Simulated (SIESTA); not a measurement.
TaC, 2 atoms in the cell. The typed cell holds 2 atoms: a = 3.144 Å, b = 3.144 Å, c = 3.144 Å, α = 60.00°, β = 60.00°, γ = 60.00°.  The cell isn't the ideal one: atoms moved at random, drawn with an rms of 0.05 Å.

```yaml
Program: SIESTA 5.4.2
Task: band structure
Functional: PBEGcGxHEG
Potentials_or_basis: PseudoDojo 0.4 standard (PBE files, fully relativistic)
Basis: DZP (energy shift 0.01 Ry)
Grid_cutoff: 800 Ry
Energy_shift: 0.01 Ry
k_mesh: 8 × 8 × 8
Occupations: fermi-dirac, width 0.05 eV
Spin: non-collinear spin, ferromagnetic start, spin-orbit coupling
Starting_moments: "[[0.5, 0.0, 0.0], [0.0, 0.0, 0.0]] μB"
Hubbard_terms: Ta d U = 1 eV
Hubbard_projector_method: 1
U_from_the_first_cycle: yes
```

Potentials or basis: PseudoDojo 0.4 standard (PBE files, fully relativistic), DZP (energy shift 0.01 Ry).

Command:

```sh
$ python run.py
```

Hardware: 1 thread of Arm Neoverse V2, with other jobs on the host.

Problem. How long does it take, and how much memory?

Solution. Wall time 9.1 min on 1 thread of Arm Neoverse V2, on a shared host, peak memory 0.51 GiB. Counts: scf iterations 12, k points 512, bands 64.
